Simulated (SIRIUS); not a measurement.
# LiO (Pm-3m) in SIRIUS: reference runs

Aim: a first look at LiO with PBE, on the cell as given and on a disturbed one.

All numbers are computed with SIRIUS 7.10.0; they aren't measurements. Logs are shortened: lines on timing, memory, paths and dates and some standing lists are left out, and cuts for length are marked. The log counts tension as positive stress, the text compression.

### 1 Starting point

Symmetry: Pm-3m, No. 221, cubic system. Conventional cell: a = 2.538 Å, b = 2.538 Å, c = 2.538 Å, α = 90.00°, β = 90.00°, γ = 90.00°. Around O (site symmetry m-3m) lie 8 Li at 2.20 Å. Around Li (site symmetry m-3m) lie 8 O at 2.20 Å.

The cell comes from a database or a generator and needn't be the stable form of this composition.

### 2 Single point, PBE

sirius.json

```json
{
  "control": {
    "processing_unit": "cpu",
    "verbosity": 2,
    "num_bands_to_print": 11,
    "print_forces": true,
    "print_stress": true
  },
  "parameters": {
    "electronic_structure_method": "pseudopotential",
    "xc_functionals": ["XC_GGA_X_PBE", "XC_GGA_C_PBE"],
    "gk_cutoff": 9.2,
    "pw_cutoff": 18.4,
    "ngridk": [10, 10, 10],
    "shiftk": [0, 0, 0],
    "smearing": "fermi_dirac",
    "smearing_width": 0.0018374661,
    "num_bands": 11,
    "num_mag_dims": 0,
    "num_dft_iter": 100,
    "energy_tol": 1e-08,
    "density_tol": 1e-06
  },
  "iterative_solver": {
    "type": "davidson",
    "min_tolerance": 1e-09,
    "tolerance_scale": [0.1, 0.25]
  },
  "mixer": {
    "type": "anderson",
    "beta": 0.7,
    "max_history": 8
  },
  "settings": {
    "tol_ne": 1e-10,
    "pseudo_grid_cutoff": 6.5
  },
  "unit_cell": {
    "lattice_vectors": [
      [4.796353561161, 0.0, 0.0],
      [0.0, 4.796353561161, 0.0],
      [0.0, 0.0, 4.796353561161]
    ],
    "atom_coordinate_units": "lattice",
    "atom_types": ["O", "Li"],
    "atom_files": {
      "O": "O.json",
      "Li": "Li.json"
    },
    "atoms": {
      "O": [
        [0.0, 0.0, 0.0]
      ],
      "Li": [
        [0.5, 0.5, 0.5]
      ]
    }
  }
}
```

Potentials or basis: PseudoDojo 0.4.1 PBE standard (scalar relativistic).

The run is started by

```console
> upf_to_json O.upf
> upf_to_json Li.upf
> OMP_NUM_THREADS=1 sirius.scf --input=sirius.json --output=out.json --task=0
```

Output:

```text
[info] SIRIUS version : 7.10.0
[info] number of MPI ranks           : 1
[info] MPI grid                      : 1 1
[info] maximum number of OMP threads : 1
[fft] FFT context for density and potential
[fft] =====================================
[fft]   comm size                             : 1
[fft]   plane wave cutoff                     : 18.4
[fft]   grid size                             : 32 32 32   total : 32768
[fft]   grid limits                           : -15 16   -15 16   -15 16
[fft]   number of G-vectors within the cutoff : 5817
[fft]   local number of G-vectors             : 5817
[fft]   number of G-shells                    : 346
[fft] FFT context for coarse grid
[fft] =====================================
[fft]   comm size                             : 1
[fft]   plane wave cutoff                     : 18.4
[fft]   grid size                             : 32 32 32   total : 32768
[fft]   grid limits                           : -15 16   -15 16   -15 16
[fft]   number of G-vectors within the cutoff : 5817
[fft]   local number of G-vectors             : 5817
[fft]   number of G-shells                    : 346
[unit cell] lattice vectors
[unit cell]   a1 :       4.7963535612      0.0000000000      0.0000000000
[unit cell]   a2 :       0.0000000000      4.7963535612      0.0000000000
[unit cell]   a3 :       0.0000000000      0.0000000000      4.7963535612
[unit cell] reciprocal lattice vectors
[unit cell]   b1 :       1.3099921069      0.0000000000      0.0000000000
[unit cell]   b2 :       0.0000000000      1.3099921069      0.0000000000
[unit cell]   b3 :       0.0000000000      0.0000000000      1.3099921069
[unit cell] unit cell volume :       110.34014957 [a.u.^3]
[unit cell] 1/sqrt(omega)    :         0.09519918
[unit cell] MT volume        :         0.00000000 ( 0.00%)
[unit cell] IT volume        :       110.34014957 (100.00%)
[unit cell] number of atom types : 2
[unit cell] type id : 0 symbol :  O mt_radius :   9.350000 num_atoms : 1
[unit cell] type id : 1 symbol : Li mt_radius :  19.430000 num_atoms : 1
[unit cell] total number of atoms : 2
[unit cell] number of symmetry classes : 2
[unit cell] number of PAW atoms : 0
[unit cell] atom id  type id  class id             position                      vector_field
[unit cell] ------------------------------------------------------------------------------------------
[unit cell]      0        0        0      0.00000   0.00000   0.00000      0.00000   0.00000   0.00000
[unit cell]      1        1        1      0.50000   0.50000   0.50000      0.00000   0.00000   0.00000
[unit cell] atom id         position (Cartesian, a.u.)
[unit cell] ---------------------------------------------
[unit cell]      0       0.000000    0.000000    0.000000
[unit cell]      1       2.398177    2.398177    2.398177
[unit cell] class id : 0 atom id : 0
[unit cell] class id : 1 atom id : 1
[unit cell] minimum bond length:     4.153764
[unit cell] total number of pseudo wave-functions: 6
[sym] space group number   : 221
[sym] international symbol : Pm-3m
[sym] Hall symbol          : -P 4 2 3
[sym] space group transformation matrix :
[sym]   1.0000  0.0000  0.0000
[sym]   0.0000  1.0000  0.0000
[sym]   0.0000  0.0000  1.0000
[sym] space group origin shift :
[sym]   0.0000  0.0000  0.0000
[sym] number of space group operations  : 48
[sym] number of magnetic group operations : 48
[sym] metric tensor error: 0.0000e+00
[sym] rotation matrix error: 0.0000e+00
[sym] symmetry operations
[... list of symmetry operations ...]
[atom type] label          : O
[atom type] --------------------------------------------------------------------------------
[... 201 lines left out ...]
[find] iteration : 2, RMS : 2.627904510389e-03, energy difference : -1.779425091577e-03
[find] Hartree energy of density residual : 1.283860722645e-04
[find] | SCF iteration   3 out of 100|
[diagonalize] iterative solver tolerance (occupied, empty): 6.26669e-05 6.26669e-05
[diagonalize] average number of iterations: 1.80357
[find] Total energy                   :     -23.73128547 (Ha),     -47.46257094 (Ry)
[find] Free energy (E-TS)             :     -23.73181578 (Ha),     -47.46363156 (Ry)
[find] band gap (eV)                  :       0.00000000
[find] Efermi                         :       0.12617281
[find] iteration : 3, RMS : 8.205363059956e-04, energy difference : -1.690765263795e-04
[find] Hartree energy of density residual : 1.909847188736e-05
[find] | SCF iteration   4 out of 100|
[diagonalize] iterative solver tolerance (occupied, empty): 1.56667e-05 1.56667e-05
[... 38 lines left out ...]
[find] Free energy (E-TS)             :     -23.73182445 (Ha),     -47.46364890 (Ry)
[find] band gap (eV)                  :       0.00000000
[find] Efermi                         :       0.12745909
[find] iteration : 8, RMS : 2.537687459589e-07, energy difference : 3.934477632583e-09
[find] Hartree energy of density residual : 7.516393708485e-13
[find] | SCF iteration   9 out of 100|
[diagonalize] iterative solver tolerance (occupied, empty): 1.52575e-08 1.52575e-08
[diagonalize] average number of iterations: 1.42857
[find] Total energy                   :     -23.73129696 (Ha),     -47.46259393 (Ry)
[find] Free energy (E-TS)             :     -23.73182445 (Ha),     -47.46364890 (Ry)
[find] band gap (eV)                  :       0.00000000
[find] Efermi                         :       0.12745884
[find] iteration : 9, RMS : 3.821407970661e-08, energy difference : 7.648353061995e-10
[find] Hartree energy of density residual : 3.250381601957e-14
[find] bands are converged : true
[find] iterative solver converged : false
[find] +------------------------------+
[find] | SCF iteration  10 out of 100|
[find] +------------------------------+
[diagonalize] iterative solver tolerance (occupied, empty): 3.81438e-09 3.81438e-09
[diagonalize] average number of iterations: 1.48214
[diagonalize] Lowest band energies
[diagonalize] ik:    0   -1.463335   -0.517738    0.120624    0.120624    0.120624    0.446082    0.758984    0.758984    0.887842    0.887842    0.887842
[diagonalize] ik:    1   -1.463148   -0.515157    0.103188    0.122517    0.122517    0.454269    0.732281    0.767458    0.883416    0.883416    0.939274
[diagonalize] ik:    2   -1.462659   -0.508110    0.062426    0.127580    0.127580    0.469014    0.697152    0.792831    0.870838    0.870838    1.048121
[diagonalize] ik:    3   -1.462053   -0.498734    0.018256    0.134067    0.134067    0.477420    0.676666    0.834870    0.853505    0.853505    1.182164
[diagonalize] ik:    4   -1.461562   -0.490506   -0.014419    0.139518    0.139518    0.478505    0.668920    0.838266    0.838266    0.892405    1.073461
[diagonalize] ...
[diagonalize] ik:   51   -1.458751   -0.432128    0.023600    0.023600    0.079548    0.510790    0.538334    0.538334    0.975279    1.022030    1.057034
[diagonalize] ik:   52   -1.458670   -0.430858    0.036734    0.045717    0.045717    0.516482    0.516482    0.524592    0.991309    1.038869    1.038869
[diagonalize] ik:   53   -1.458525   -0.427520    0.032184    0.044135    0.051158    0.502790    0.510764    0.513174    1.019025    1.023294    1.035615
[diagonalize] ik:   54   -1.458383   -0.424265    0.037388    0.037388    0.053001    0.492648    0.500543    0.500543    1.025851    1.035655    1.048090
[diagonalize] ik:   55   -1.458242   -0.421116    0.043095    0.043095    0.043095    0.486088    0.486088    0.486088    1.040531    1.045643    1.045643
[find] Charges and magnetic moments
[find] --------------------------------------------------------------------------------
[find] total charge          : 9.000000
[find] Energy
[find] --------------------------------------------------------------------------------
[find] valence_eval_sum               :      -3.60169896
[find] <rho|V^{XC}>                   :      -6.76622103
[find] <rho|E^{XC}>                   :      -5.81125408
[find] <mag|B^{XC}>                   :       0.00000000
[find] <rho|V^{H}>                    :       9.53015137
[find] one-electron contribution      :      -6.36562929 (Ha),     -12.73125859 (Ry)
[find] hartree contribution           :       4.76507568
[find] xc contribution                :      -5.81125408
[find] ewald contribution             :     -16.31948933
[find] PAW contribution               :       0.00000000
[find] smearing (-TS)                 :      -0.00052749
[find] SCF correction                 :       0.00000006
[find] Total energy                   :     -23.73129696 (Ha),     -47.46259393 (Ry)
[find] Free energy (E-TS)             :     -23.73182445 (Ha),     -47.46364890 (Ry)
[find] band gap (eV)                  :       0.00000000
[find] Efermi                         :       0.12745874
[find] iteration : 10, RMS : 1.154264983608e-08, energy difference : 2.189750603065e-10
[find] Hartree energy of density residual : 1.352749111722e-15
[find] bands are converged : true
[find] iterative solver converged : true
[find] converged after 11 SCF iterations!
[find] Charges and magnetic moments
[find] --------------------------------------------------------------------------------
[find] total charge          : 9.000000
[find] Energy
[find] --------------------------------------------------------------------------------
[find] valence_eval_sum               :      -3.60169896
[find] <rho|V^{XC}>                   :      -6.76622103
[find] <rho|E^{XC}>                   :      -5.81125408
[find] <mag|B^{XC}>                   :       0.00000000
[find] <rho|V^{H}>                    :       9.53015137
[find] one-electron contribution      :      -6.36562929 (Ha),     -12.73125859 (Ry)
[find] hartree contribution           :       4.76507568
[find] xc contribution                :      -5.81125408
[find] ewald contribution             :     -16.31948933
[find] PAW contribution               :       0.00000000
[find] smearing (-TS)                 :      -0.00052749
[find] SCF correction                 :       0.00000006
[find] Total energy                   :     -23.73129696 (Ha),     -47.46259393 (Ry)
[find] Free energy (E-TS)             :     -23.73182445 (Ha),     -47.46364890 (Ry)
[find] band gap (eV)                  :       0.00000000
[find] Efermi                         :       0.12745874
[ground_state] === stress tensor components [kbar] ===
[ground_state] === stress_kin ===
[ground_state] -28451.628043    0.000000    0.000000
[ground_state]     0.000000-28451.628043    0.000000
[ground_state]     0.000000    0.000000-28451.628043
[ground_state] === stress_har ===
[ground_state] -4235.186949    0.000000   -0.000000
[ground_state]     0.000000-4235.186949    0.000000
[ground_state]    -0.000000    0.000000-4235.186949
[ground_state] === stress_ewald ===
[ground_state] 14504.719922    0.000000    0.000000
[ground_state]     0.00000014504.719922   -0.000000
[ground_state]     0.000000   -0.00000014504.719922
[ground_state] === stress_vloc ===
[ground_state]  1299.252876    0.000000    0.000000
[ground_state]     0.000000 1299.252876   -0.000000
[ground_state]     0.000000   -0.000000 1299.252876
[ground_state] === stress_xc ===
[ground_state]  2883.536510    0.000000    0.000000
[ground_state]     0.000000 2883.536510   -0.000000
[ground_state]     0.000000   -0.000000 2883.536510
[ground_state] === stress_core ===
[ground_state]  1810.866179    0.000000    0.000000
[ground_state]     0.000000 1810.866179    0.000000
[ground_state]     0.000000    0.000000 1810.866179
[ground_state] === stress_nonloc ===
[ground_state] 12233.125550    0.000000   -0.000000
[ground_state]     0.00000012233.125550    0.000000
[ground_state]    -0.000000    0.00000012233.125550
[ground_state] === stress_us_nl ===
[ground_state] 12233.125550    0.000000   -0.000000
[ground_state]     0.00000012233.125550    0.000000
[ground_state]    -0.000000    0.00000012233.125550
[ground_state] === stress_total ===
[ground_state]    44.686045    0.000000    0.000000
[ground_state]     0.000000   44.686045    0.000000
[ground_state]     0.000000    0.000000   44.686045
[ground_state] ==== total Forces in Ha/bohr =====
[ground_state] atom:    0, force:       0.0000000      0.0000000      0.0000000
[... 14 lines left out ...]
[ground_state] atom:    0, force:       0.0000000      0.0000000      0.0000000
[ground_state] atom:    1, force:       0.0000000      0.0000000      0.0000000
[~DFT_ground_state] local op. applied: 15102
[~DFT_ground_state] evp. work count: 5524.98
[~DFT_ground_state] number of iterative solver steps: 1303
```

It took 13 s on 1 thread of Arm Neoverse V1, shared host; peak memory 0.21 GiB.

What came out:

* Free energy: -645.7758 eV
* Pressure: -4.5 GPa
* Band gap on the k mesh: none (metal or under the smearing width)

Caveat: an odd number of electrons without spin polarisation forces a metal; a magnetic or distorted state may lie lower.

### 3 Single point, PBE (atoms moved at random, drawn with an rms of 0.05 Å)

sirius.json, as its differences from that of step 2:

```diff
@@ -39,6 +39,7 @@
     "lattice_vectors": [
-      [4.796353561161, 0.0, 0.0],
-      [0.0, 4.796353561161, 0.0],
-      [0.0, 0.0, 4.796353561161]
+      [1.0, 0.0, 0.0],
+      [0.0, 1.0, 0.0],
+      [0.0, 0.0, 1.0]
     ],
+    "lattice_vectors_scale": 4.7963535612,
     "atom_coordinate_units": "lattice",
@@ -51,6 +52,6 @@
       "O": [
-        [0.0, 0.0, 0.0]
+        [-0.005483, 0.009078, -0.000292]
       ],
       "Li": [
-        [0.5, 0.5, 0.5]
+        [0.480694, 0.493358, 0.502315]
       ]
```

Potentials or basis: PseudoDojo 0.4.1 PBE standard (scalar relativistic).

The run is started by

```console
> upf_to_json O.upf
> upf_to_json Li.upf
> OMP_NUM_THREADS=1 sirius.scf --input=sirius.json --output=out.json --task=0
```

Output:

```text
[info] SIRIUS version : 7.10.0
[info] number of MPI ranks           : 1
[info] MPI grid                      : 1 1
[info] maximum number of OMP threads : 1
[fft] FFT context for density and potential
[fft] =====================================
[fft]   comm size                             : 1
[fft]   plane wave cutoff                     : 18.4
[fft]   grid size                             : 32 32 32   total : 32768
[fft]   grid limits                           : -15 16   -15 16   -15 16
[fft]   number of G-vectors within the cutoff : 5817
[fft]   local number of G-vectors             : 5817
[fft]   number of G-shells                    : 346
[fft] FFT context for coarse grid
[fft] =====================================
[fft]   comm size                             : 1
[fft]   plane wave cutoff                     : 18.4
[fft]   grid size                             : 32 32 32   total : 32768
[fft]   grid limits                           : -15 16   -15 16   -15 16
[fft]   number of G-vectors within the cutoff : 5817
[fft]   local number of G-vectors             : 5817
[fft]   number of G-shells                    : 346
[unit cell] lattice vectors
[unit cell]   a1 :       4.7963535612      0.0000000000      0.0000000000
[unit cell]   a2 :       0.0000000000      4.7963535612      0.0000000000
[unit cell]   a3 :       0.0000000000      0.0000000000      4.7963535612
[unit cell] reciprocal lattice vectors
[unit cell]   b1 :       1.3099921069      0.0000000000      0.0000000000
[unit cell]   b2 :       0.0000000000      1.3099921069      0.0000000000
[unit cell]   b3 :       0.0000000000      0.0000000000      1.3099921069
[unit cell] unit cell volume :       110.34014957 [a.u.^3]
[... 379 lines left out ...]
[ground_state] === stress_ewald ===
[ground_state] 14507.182904  -12.744925    2.124751
[ground_state]   -12.74492514514.464607    2.413387
[ground_state]     2.124751    2.41338714483.182986
[ground_state] === stress_vloc ===
[ground_state]  1296.191894   18.711897   -3.118142
[ground_state]    18.711897 1284.496899   -3.542138
[ground_state]    -3.118142   -3.542138 1334.712397
[ground_state] === stress_xc ===
[ground_state]  2883.748744   -0.069162    0.011535
[ground_state]    -0.069162 2883.772055    0.013108
[ground_state]     0.011535    0.013108 2883.668249
[ground_state] === stress_core ===
[ground_state]  1810.869235    0.036315   -0.006051
[ground_state]     0.036315 1810.858570   -0.006878
[ground_state]    -0.006051   -0.006878 1810.911695
[ground_state] === stress_nonloc ===
[ground_state] 12233.779659    0.986231   -0.164387
[ground_state]     0.98623112233.405075   -0.186768
[ground_state]    -0.164387   -0.18676812234.999465
[ground_state] === stress_us_nl ===
[ground_state] 12233.779659    0.986231   -0.164387
[ground_state]     0.98623112233.405075   -0.186768
[ground_state]    -0.164387   -0.18676812234.999465
[ground_state] === stress_total ===
[ground_state]    43.894489   -0.961986    0.161067
[ground_state]    -0.961986   44.067712    0.182781
[ground_state]     0.161067    0.182781   43.334513
[ground_state] ==== total Forces in Ha/bohr =====
[ground_state] atom:    0, force:      -0.0007890     -0.0008937      0.0001506
[ground_state] atom:    1, force:       0.0007889      0.0008938     -0.0001507
[ground_state] ==== ultrasoft contribution from Qij =====
[ground_state] atom:    0, force:       0.0000000      0.0000000      0.0000000
[ground_state] atom:    1, force:       0.0000000      0.0000000      0.0000000
[ground_state] ==== non-local contribution from Beta-projector =====
[ground_state] atom:    0, force:       0.0055506      0.0063081     -0.0010474
[ground_state] atom:    1, force:       0.0037257      0.0042335     -0.0007046
[ground_state] ==== contribution from local potential =====
[ground_state] atom:    0, force:       0.0391242      0.0444522     -0.0073990
[ground_state] atom:    1, force:      -0.0482922     -0.0548767      0.0091313
[ground_state] ==== contribution from core density =====
[ground_state] atom:    0, force:      -0.0001084     -0.0001171      0.0000196
[ground_state] atom:    1, force:       0.0000000      0.0000000      0.0000000
[ground_state] ==== Ewald forces from ions =====
[ground_state] atom:    0, force:      -0.0453554     -0.0515369      0.0085774
[ground_state] atom:    1, force:       0.0453554      0.0515369     -0.0085774
[~DFT_ground_state] local op. applied: 138993
[~DFT_ground_state] evp. work count: 51070.3
[~DFT_ground_state] number of iterative solver steps: 12679
```

Run time: 90 s. Hardware: 1 thread of Arm Neoverse V1, shared host; peak memory 1 GiB.

What came out:

```
Free energy            : -645.7742 eV
Pressure               : -4.4 GPa
Largest force          : 0.062 eV/Å
Band gap on the k mesh : none (metal or under the smearing width)
```

Forces in eV/Å, atoms in the order of the input:
```
O   -0.041 -0.046  0.008
Li   0.041  0.046 -0.008
```

Stress tensor (GPa, compression positive):
```
-4.39  0.10 -0.02
 0.10 -4.41 -0.02
-0.02 -0.02 -4.33
```

Caveat: an odd number of electrons without spin polarisation forces a metal; a magnetic or distorted state may lie lower.
